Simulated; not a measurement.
# 41K NMR of the central transition in K2H4Pt

Cell: a Materials Project structure (computed, not necessarily an observed phase).

```cif
data_K2H4Pt
_symmetry_space_group_name_H-M 'P4_2/mnm'
_symmetry_Int_Tables_number 136
_cell_length_a 5.5779
_cell_length_b 5.5779
_cell_length_c 8.1116
_cell_angle_alpha 90.000
_cell_angle_beta 90.000
_cell_angle_gamma 90.000
loop_
_atom_site_label
_atom_site_type_symbol
_atom_site_symmetry_multiplicity
_atom_site_Wyckoff_symbol
_atom_site_fract_x
_atom_site_fract_y
_atom_site_fract_z
K K 4 d 0.5000 0.0000 0.2500
H5 H 4 f 0.2092 0.2092 0.0000
H7 H 4 e 0.0000 0.0000 0.2033
Pt Pt 2 a 0.0000 0.0000 0.0000
```

One atom of each set is listed.

Level of theory: DFT, r2SCAN, plane waves and PAW, scalar-relativistic, 500 eV cutoff, Γ-centred 6×6×4 k-points, Fermi–Dirac smearing 0.05 eV.

41K has I = 3/2 and Q = 73.40 mb (Pyykkö 2018); at 21.1 T its Larmor frequency is ν₀ = 23.0 MHz. Only the quadrupole interaction is simulated: positions count from each site's isotropic chemical shift, and J coupling is left out, as are shift anisotropy and dipolar coupling, which fast spinning averages.

(1) Simulate the second-order pattern (fast magic-angle spinning, Gaussian broadening 0.1 kHz) of site K (8 H at 2.81–2.85 Å).

Results:

(1) The calculation gives C_Q = 1.26 MHz and η = 0.00, so ν_Q = 0.628 MHz and the centre of gravity lies at -74.3 ppm (-1.71 kHz).

```
offset (kHz)  height
      -4.447       0
      -4.316       1
      -4.185       4
      -4.054       4
      -3.923       4
      -3.792       4
      -3.661       5
      -3.530       5
      -3.399       5
      -3.268       5
      -3.137       5
      -3.007       5
      -2.876       5
      -2.745      24
      -2.614      76
      -2.483      47
      -2.352      38
      -2.221      34
      -2.090      32
      -1.959      31
      -1.828      30
      -1.697      30
      -1.566      31
      -1.435      32
      -1.304      33
      -1.173      36
      -1.042      39
      -0.911      46
      -0.780      62
      -0.649     100
      -0.518      14
      -0.387       0
```

An axis of threefold or higher order runs through K, so V_zz lies along it and η is zero.

Cost: the run behind this (14 atoms in its input) needed 68 s of wall time on one thread of Arm Neoverse V2. Launch command: `dft run input.yaml --threads 1 --pin off --max-ram 2560MiB --backend cpu --events-out ev --progress --plain --runs-dir out`. The host was shared, so the time is rough. The program was a development build.
